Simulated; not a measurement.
Relaxed lattice of Ta$_{2}$Si against the dispersion correction

Method: plane-wave DFT with PAW (420 eV, 500 eV for r²SCAN). Each run relaxes cell and atoms to zero pressure from this start:

```xyz
6
Lattice="-3.0878 3.0878 2.5236 3.0878 -3.0878 2.5236 3.0878 3.0878 -2.5236" Properties=species:S:1:pos:R:3 pbc="T T T"
Ta    2.0775    1.0103    2.5236
Ta   -1.0103    2.0775    2.5236
Ta    1.0103    2.0775    0.0000
Ta    4.0980    1.0103    0.0000
Si    0.0000    0.0000    1.2618
Si    0.0000    0.0000    3.7855
```

```json
{
  "Γ-centred k-mesh": "10×10×10",
  "occupation rule": "Gaussian smearing, 0.1 eV",
  "spin treatment": "unpolarised"
}
```

Lengths are those of the conventional cell, space group I4/mcm.

```tsv
dispersion correction	a (Å)	c (Å)	volume (Å³/atom)	gap on mesh (eV)
PBE, none	6.193	5.083	16.24	metal
PBE, D3(BJ)	6.135	5.031	15.78	metal
PBE, D3(BJ)+ATM	6.146	5.040	15.86	metal
PBE, D4	6.160	5.054	15.98	metal
r2SCAN, none	6.168	5.049	16.01	metal
```

Task: What does r2SCAN, rVV10 give?

Result: It gives:

```json
{"dispersion correction": "r2SCAN, rVV10", "a (Å)": "6.155", "c (Å)": "5.038", "volume (Å³/atom)": "15.91", "gap on mesh (eV)": "metal"}
```

Cost: 6 runs of about 29 core-minutes in all, on Arm Neoverse N1 (shared hosts).